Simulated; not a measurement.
# CuF2 (P2_1/c): further runs, part 2 of 2

Earlier steps stand in the parts before.

**4. Band structure, PBEsol+U**

input.yaml

```yaml
crystal:
  lattice:
    - [3.32, 0.0, 0.0]
    - [0.0, 4.54, 0.0]
    - [-2.7868682953, 0.0, 4.5589330534]
  atoms:
    - { symbol: Cu, position: [0.0, 0.5, 0.5] }
    - { symbol: Cu, position: [0.0, 0.0, 0.0] }
    - { symbol: F, position: [0.256, 0.2, 0.8] }
    - { symbol: F, position: [0.744, 0.7, 0.7] }
    - { symbol: F, position: [0.744, 0.8, 0.2] }
    - { symbol: F, position: [0.256, 0.3, 0.3] }
hamiltonian:
  xc: pbesol
  pseudopotentials: { kind: paw }
  hubbard: { sites: [{ species: Cu, l: d, u_eff: 2.0 }] }
kpoints:
  mp_grid: { grid: [9, 6, 6] }
  band_path:
    path:
      - [[0.0, 0.0, 0.0], [0.0, 0.0, -0.5], [-0.4642567096, 0.0, -0.1102944865], [-0.5, 0.0, 0.0], [-0.5, -0.5, 0.0], [-0.5357432904, -0.5, 0.1102944865], [-0.5, -0.5, 0.5], [-0.5, 0.0, 0.5], [-0.5357432904, 0.0, 0.1102944865]]
      - [[-0.4642567096, -0.5, -0.1102944865], [0.0, -0.5, -0.5], [0.0, -0.5, 0.0]]
      - [[0.0, 0.0, -0.5], [0.0, -0.5, -0.5]]
    npoints: 14
scf:
  occupations: { method: fermi_dirac, width: 0.05 }
  n_extra_bands: 15
output:
  forces: true
  stress: true
  eigenvalues: true
  fatbands: false
```

Potentials or basis: built-in PAW.

On the command line:

```sh
$ dft run input.yaml --threads 2 --pin off --max-ram 5632MiB --backend cpu --events-out ev --progress --plain --runs-dir out
```

What it wrote:

```text
Warning: RAYON_NUM_THREADS=2 ignored (pool sized by the plan → 2); use --threads N
Cu: projections on atomic orbitals take those of the free atom [Ne] 3s2 3p6 3d10 4s1, of charge +0.00 (hamiltonian.pseudopotentials.projection_atoms); the dataset's partial waves leave at most 2.0e-6 of an orbital's norm unspanned inside its sphere
F: projections on atomic orbitals take those of the free atom [He] 2s2 2p5, of charge +0.00 (hamiltonian.pseudopotentials.projection_atoms); the dataset's partial waves leave at most 1.6e-8 of an orbital's norm unspanned inside its sphere
scf.n_extra_bands = 15 over 33 filled bands (N_el = 66.0): the run solves 48 bands
Engine: dft, x86_64-unknown-linux-gnu
Pseudopotentials: kind: paw
Pseudopotential: Cu, paw, valence charge 19, recommended cutoff 420 eV (normal), Cu.paw
Pseudopotential: F, paw, valence charge 7, recommended cutoff 420 eV (normal), F.paw
Functional definition: PBEsol
  exchange = pbesol_x
  correlation = pbesol_c
Crystal: 6 atoms, lattice volume = 68.716 Å³
Basis set: ecut = 420 eV, 1353 PW (Γ), exchange–correlation on 48×64×72 points (8 copies of the dense FFT grid, shifted against one another)
Bands: 48, of which v1, the nominal top of the filled ones, is band 33 counted from 1 (32 counted from 0)
Symmetry: 4 space group operations
Space group: P21/c (ITA 14), of the structure as read, at distance tolerance 4.1e-5 Å
k-points: 112 of 324
Non-local potential: Cu, projectors of the file, l = 0: 3, l = 1: 2, l = 2: 3, l = 3: 1
Non-local potential: F, projectors of the file, l = 0: 2, l = 1: 2, l = 2: 1
PAW form: soft (Blöchl's): semilocal exchange-correlation on the pseudo side does not see the compensation charge
PAW frozen core: Cu, regenerated for the run's functional, and the local potential with it (the file was generated under x = pbe(κ = 0.804, μ = 0.2195149727645171), c = pbe(β = 0.06672455060314922))
PAW frozen core: F, regenerated for the run's functional, and the local potential with it (the file was generated under x = pbe(κ = 0.804, μ = 0.2195149727645171), c = pbe(β = 0.06672455060314922))
PAW one-centre angular grid: Cu, 590 points (default); XC on 64 Gauss nodes
[... 27 lines left out ...]
  E_band       = -1197.805333
  E_kinetic    = 1412.194848
  E_local      = -12643.940621  (includes V_loc(G=0)·N_el)
  E_nonlocal   = 1089.691321
  E_hartree    = 5377.793198
  E_xc         = -485.541841
  E_vxc        = -627.172397  (∫ρ·V_xc dr)
  E_hubbard    = 0.993505  (on-site DFT+U / exact-exchange correction)
  E_vhub       = -16.679645  (the Hubbard potential's part of the band-sum identity)
  E_paw        = -4030.665185  (= ΣΔE_a)
  E_vpaw       = -1167.481843  (= ΣTr[D̂ρ^β])
  E_aug_tail   = 0.008600  (compensation charges beyond the density's cutoff)
  E_ewald      = -7096.843550
  E_core_change = 0.582175  (= ΣΔE_core)
  E_smearing   = -0.030302  (= −TS)
  E_closure    = 0.000000  (closes the sum)
  Σ components = -16375.757853   (vs F -16375.757853, Δ=0.00e0)
--- Forces (eV/Å), atoms counted from 1 ---
  atom   1  Cu     0.00000000     0.00000000     0.00000000
  atom   2  Cu     0.00000000     0.00000000     0.00000000
  atom   3  F     -0.08416361     0.17722189    -0.18273172
  atom   4  F      0.08416361     0.17722189     0.18273172
  atom   5  F      0.08416361    -0.17722189     0.18273172
  atom   6  F     -0.08416361    -0.17722189    -0.18273172
  max |Σ_I F_I| component: 5.55e-17 eV/Å
--- Stress (GPa, compression-positive) ---
       -0.603601      -0.000000       0.351745
       -0.000000      -0.818239       0.000000
        0.351768       0.000000      -0.908538
  P = ⅓ Tr σ = -0.7768 GPa (-7.768 kbar)
--- Band table (eV; the first three rows and the last of 112) ---
  k-point 0: bands = ["-105.1837", "-105.1836", "-63.0169", "-63.0166", "-62.9700", "-62.9692", "-62.1712", "-62.1710", "-17.2195", "-16.4052", "-16.3976", "-16.3736", "-1.3721", "-0.3328", "0.3040", "0.8211", "0.8327", "0.8725", "1.2042", "1.7871", "2.6802", "3.0640", "3.0742", "3.1239", "3.4615", "3.6151", "3.8138", "3.8790", "4.0798", "4.4643", "4.7500", "5.4803", "5.7498", "6.6868", "9.3442", "14.7188", "14.8389", "15.7199", "18.7304", "19.6198", "19.9191", "20.0249", "20.6253", "22.4825", "23.4979", "24.7410", "27.9277", "28.0952"]
  k-point 1: bands = ["-105.1837", "-105.1836", "-63.0169", "-63.0166", "-62.9700", "-62.9693", "-62.1711", "-62.1711", "-17.1725", "-16.4928", "-16.3920", "-16.3462", "-1.2292", "-0.2893", "0.3902", "0.7030", "0.8340", "1.0322", "1.0564", "1.7093", "2.4212", "2.7074", "2.9568", "3.1829", "3.6628", "3.6957", "3.8702", "4.0119", "4.1071", "4.5816", "4.7032", "5.4371", "5.7353", "6.5885", "9.7218", "14.2562", "14.8824", "15.9480", "18.9902", "19.1472", "19.9105", "20.4352", "20.8878", "22.8438", "23.3509", "24.8477", "27.2334", "27.3449"]
  k-point 2: bands = ["-105.1837", "-105.1837", "-63.0168", "-63.0167", "-62.9698", "-62.9694", "-62.1711", "-62.1711", "-17.0414", "-16.6567", "-16.3772", "-16.3436", "-0.8461", "-0.2173", "0.4991", "0.6424", "0.7532", "0.9322", "1.1507", "1.6323", "1.8718", "2.2004", "2.8807", "3.1238", "3.8762", "3.9204", "3.9890", "4.0934", "4.1686", "4.5186", "4.9646", "5.3393", "5.7424", "6.3084", "10.6795", "13.1616", "15.3057", "16.0329", "18.8075", "19.1062", "20.2871", "20.9964", "21.5892", "23.0593", "23.0745", "25.1367", "25.4618", "26.3646"]
  k-point 111: bands = ["-105.1836", "-105.1836", "-63.0177", "-63.0177", "-62.9696", "-62.9696", "-62.1718", "-62.1718", "-16.6588", "-16.6588", "-16.4446", "-16.4446", "-0.6054", "-0.6054", "0.2019", "0.2019", "0.5543", "0.5543", "1.4685", "1.4685", "2.2558", "2.2558", "2.9892", "2.9892", "3.8789", "3.8789", "3.9742", "3.9742", "4.3911", "4.3911", "4.6515", "4.6515", "5.9995", "5.9995", "14.2911", "14.2911", "15.9282", "15.9282", "17.7186", "17.7186", "18.8135", "18.8135", "21.7562", "21.7562", "23.9446", "23.9446", "26.2948", "26.2948"]
Occupation matrices written to <dir>
```

bands.tsv:

```text
# k_distance	band_0	band_1	band_2	band_3	band_4	band_5	band_6	band_7	band_8	band_9	band_10	band_11	band_12	band_13	band_14	band_15	band_16	band_17	band_18	band_19	band_20	band_21	band_22	band_23	band_24	band_25	band_26	band_27	band_28	band_29	band_30	band_31	band_32	band_33	band_34	band_35	band_36	band_37	band_38	band_39	band_40	band_41	band_42	band_43	band_44	band_45	band_46	band_47
[... 179 lines left out ...]
6.635565	-111.085327	-111.085327	-68.918341	-68.918341	-68.871203	-68.871203	-68.072684	-68.072684	-22.661170	-22.661170	-22.359910	-22.359910	-6.768123	-6.768123	-5.151836	-5.151836	-4.691193	-4.691193	-4.008467	-4.008467	-3.909876	-3.909876	-3.347471	-3.347471	-2.250513	-2.250513	-2.074854	-2.074854	-1.370042	-1.370042	-0.856462	-0.856462	-0.042946	-0.042946	7.315688	7.315688	8.332379	8.332379	13.833249	13.833249	16.149802	16.149802	16.663384	16.663384	17.008252	17.008252	19.306022	19.306022
```

occupation_matrices:

```text
# The occupation matrices of the corrected shells as a run of the program 0.0.0 ended. An entry of
# hamiltonian.hubbard.sites starts from them by `starting_ns: <path of this file>`, where that key's refused
# combinations let it.
# Free energy -16375.757853 eV.
[... 29 lines left out ...]
  site1_d:
    matrix:
      - [0.9788140716377582, 0.025376576039831324, 0.05077179234428575, 0.03091780351360763, 0.022948579117647087]
      - [0.025376576039831324, 0.9478237451876935, -0.07033672441761654, -0.044413772652420566, -0.04498790944675965]
      - [0.05077179234428575, -0.07033672441761654, 0.8461193801417096, -0.08644552668878955, -0.0596275031727678]
      - [0.03091780351360763, -0.044413772652420566, -0.08644552668878955, 0.9438061973167757, -0.039281482960653695]
      - [0.022948579117647087, -0.04498790944675965, -0.0596275031727678, -0.039281482960653695, 0.9501261195628888]
```

It took 6.7 s on 2 threads of AMD EPYC 9R45 (Zen 5), shared host; peak memory 0.75 GiB.

What came out:

```yaml
Free_energy: -16375.7579 eV
Pressure: -0.8 GPa
Largest_force: 0.268 eV/Å
Band_gap_on_the_k_mesh: none (metal or under the smearing width)
```

Forces on the atoms (eV/Å):
```
Cu   0.000  0.000  0.000
Cu   0.000  0.000  0.000
F   -0.084  0.177 -0.183
F    0.084  0.177  0.183
F    0.084 -0.177  0.183
F   -0.084 -0.177 -0.183
```

Stress tensor (GPa, compression positive):
```
-0.60  0.00  0.35
 0.00 -0.82  0.00
 0.35  0.00 -0.91
```

Levels at the corners of the path, in eV from the Fermi level:
```tsv
point	band 29	band 30	band 31	band 32	band 33	band 34	band 35	band 36	band 37	band 38
Γ	-1.82	-1.44	-1.15	-0.42	-0.15	0.79	3.44	8.82	8.94	9.82
Y	-1.60	-1.60	-0.67	-0.67	0.04	0.04	6.00	6.00	9.88	9.88
H	-1.55	-1.36	-1.35	-1.29	-0.18	0.73	8.23	8.84	9.09	10.46
C	-1.57	-1.37	-1.34	-1.28	-0.16	0.80	8.18	9.04	9.46	9.83
E	-1.69	-1.69	-1.08	-1.08	-0.09	-0.09	8.45	8.45	10.55	10.55
M1	-1.61	-1.61	-1.11	-1.11	-0.06	-0.06	8.47	8.47	10.55	10.55
A	-1.49	-1.49	-1.31	-1.31	0.29	0.29	8.84	8.84	9.42	9.42
X	-1.50	-1.50	-1.08	-1.08	-0.38	-0.38	7.81	7.81	11.03	11.03
H1	-1.55	-1.36	-1.35	-1.29	-0.18	0.73	8.23	8.84	9.09	10.46
M	-1.61	-1.61	-1.11	-1.11	-0.06	-0.06	8.47	8.47	10.55	10.55
D	-1.37	-1.37	-0.86	-0.86	-0.04	-0.04	7.32	7.32	8.33	8.33
Z	-1.59	-1.59	-0.71	-0.71	0.11	0.11	6.02	6.02	9.85	9.85
Y	-1.60	-1.60	-0.67	-0.67	0.04	0.04	6.00	6.00	9.88	9.88
D	-1.37	-1.37	-0.86	-0.86	-0.04	-0.04	7.32	7.32	8.33	8.33
```

Eigenvalues of the final occupation matrices:
```csv
site,spin,trace,eigenvalues
site 1,1,4.67,0.71 0.97 0.99 0.99 1.00
site 2,1,4.67,0.71 0.97 0.99 0.99 1.00
```

Caveat: the pressure holds a Pulay correction of +0.8 GPa for the finite cutoff; the run has no spin polarisation; U without spin polarisation on a metal has little footing; the PAW data sets come from PBE, with cores solved anew for the run's functional, which leaves a small shift of forces and pressure.

**5. Band structure, PBEsol+U**

input.yaml: that of step 4 with these lines changed.

```diff
@@ -15,3 +15,3 @@
   pseudopotentials: { kind: paw }
-  hubbard: { sites: [{ species: Cu, l: d, u_eff: 2.0 }] }
+  hubbard: { sites: [{ species: Cu, l: d, u_eff: 3.0 }] }
 kpoints:
```

On the command line:

```sh
$ dft run input.yaml --threads 2 --pin off --max-ram 5632MiB --backend cpu --events-out ev --progress --plain --runs-dir out
```

It took 6.7 s on 2 threads of AMD EPYC 9R45 (Zen 5), shared host; peak memory 0.74 GiB.

It converged, with:

| Property | Result |
| --- | --- |
| Free energy | -16375.2688 eV |
| Pressure | -0.7 GPa |
| Largest force | 0.275 eV/Å |
| Band gap on the k mesh | none (metal or under the smearing width) |

Forces on the atoms (eV/Å):
```
Cu   0.000  0.000  0.000
Cu   0.000  0.000  0.000
F   -0.092  0.179 -0.187
F    0.092  0.179  0.187
F    0.092 -0.179  0.187
F   -0.092 -0.179 -0.187
```

Stress tensor (GPa, compression positive):
```
-0.31  0.00  0.42
 0.00 -0.80  0.00
 0.42  0.00 -0.87
```

Levels at the corners of the path, in eV from the Fermi level:
| point | band 31 | band 32 | band 33 | band 34 | band 35 | band 36 |
| --- | --- | --- | --- | --- | --- | --- |
| Γ | -1.32 | -0.56 | -0.22 | 0.81 | 3.56 | 8.95 |
| Y | -0.82 | -0.82 | 0.06 | 0.06 | 6.13 | 6.13 |
| H | -1.50 | -1.41 | -0.24 | 0.75 | 8.36 | 8.97 |
| C | -1.49 | -1.41 | -0.23 | 0.82 | 8.31 | 9.16 |
| E | -1.26 | -1.26 | -0.07 | -0.07 | 8.58 | 8.58 |
| M1 | -1.30 | -1.30 | -0.05 | -0.05 | 8.60 | 8.60 |
| A | -1.46 | -1.46 | 0.29 | 0.29 | 8.97 | 8.97 |
| X | -1.27 | -1.27 | -0.37 | -0.37 | 7.94 | 7.94 |
| H1 | -1.50 | -1.41 | -0.24 | 0.75 | 8.36 | 8.97 |
| M | -1.30 | -1.30 | -0.05 | -0.05 | 8.60 | 8.60 |
| D | -0.99 | -0.99 | -0.07 | -0.07 | 7.44 | 7.44 |
| Z | -0.85 | -0.85 | 0.12 | 0.12 | 6.14 | 6.14 |
| Y | -0.82 | -0.82 | 0.06 | 0.06 | 6.13 | 6.13 |
| D | -0.99 | -0.99 | -0.07 | -0.07 | 7.44 | 7.44 |

Eigenvalues of the final occupation matrices:
```tsv
site	spin	trace	eigenvalues
site 1	1	4.67	0.71 0.98 1.00 1.00 1.00
site 2	1	4.67	0.71 0.98 1.00 1.00 1.00
```

Caveat: the pressure holds a Pulay correction of +0.8 GPa for the finite cutoff; the run has no spin polarisation; U without spin polarisation on a metal has little footing; the PAW data sets come from PBE, with cores solved anew for the run's functional, which leaves a small shift of forces and pressure.

**6. Overview**

```tsv
level	U	hubbard projectors	double counting	gap on the mesh (eV)	pressure (GPa)	largest force (eV/Å)
PBEsol	-	-	-	none	-0.8	0.23
PBEsol+U	Cu d U = 1 eV	ortho-atomic (the default)	fll (the default)	none	-0.8	0.25
PBEsol+U	Cu d U = 2 eV	ortho-atomic (the default)	fll (the default)	none	-0.8	0.27
PBEsol+U	Cu d U = 3 eV	ortho-atomic (the default)	fll (the default)	none	-0.7	0.28
```

Alike in all rows: task band structure; potentials or basis built-in PAW; no spin polarisation; cell as given; k mesh 9 × 6 × 6; cutoff (eV) 420; smearing fermi-dirac 0.05 eV.

Every run on the cell as given and a fine mesh finds a metal.

Caveats: the run has no spin polarisation; the PAW data sets come from PBE, with cores solved anew for the run's functional, which leaves a small shift of forces and pressure; U without spin polarisation on a metal has little footing (some runs); semilocal functionals often make such compounds metallic where correlation or magnetic order opens a gap, which also shifts bond lengths (some runs).

Total energies depend on the potentials used, so only differences within one code and one set of settings carry meaning.
